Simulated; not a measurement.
SrC2, DFT, PBEsol, all-electron LAPW, scalar-relativistic, run on 1 thread of Arm Neoverse V1 on a shared host.

The cell comes from COD entry 1522125, which wasn't checked; take it as a given geometry. The listed cell was then made from it by scaling, straining or moving an atom.

Command: `dft run input.yaml --threads 1 --pin off --max-ram 4096MiB --backend cpu --events-out ev --progress --plain --runs-dir out`

```yaml
crystal:
  lattice:
    - [-2.05715, 2.05715, 3.34917]
    - [2.05715, -2.05715, 3.34917]
    - [2.05715, 2.05715, -3.34917]
  atoms:
    - { symbol: Sr, position: [0.0, 0.0, 0.0] }
    - { symbol: C, position: [0.412, 0.412, 0.0] }
    - { symbol: C, position: [0.588, 0.588, 0.0] }
kpoints:
  mp_grid: { grid: [14, 14, 14] }
  band_path:
    path:
      - [0.0, 0.0, 0.0]
      - [0.0, 0.0, 0.5]
      - [0.25, 0.25, 0.25]
      - [0.0, 0.5, 0.0]
      - [0.0, 0.0, 0.0]
      - [0.5, 0.5, -0.5]
      - [0.344318643, 0.655681357, -0.344318643]
      - [-0.344318643, 0.344318643, 0.344318643]
      - [0.0, 0.0, 0.0]
    npoints: 5
scf:
  occupations: { method: fermi_dirac, width: 0.03 }
hamiltonian:
  xc: pbesol
  pseudopotentials: { kind: all_electron, lapw: { basis_error: 0.0005 } }
output:
  forces: true
  stress: true
  eigenvalues: true
```

(1) How large is the problem that the program sets up?

(2) About how long does it take, and how much memory does it use?

Answers

(1) 244 irreducible k-points, 3167 plane waves at Γ, 24 bands.

(2) 8.4 min of wall time for 8 SCF iterations, with a peak of 3.3 GiB. Times on shared machines scatter by tens of per cent.
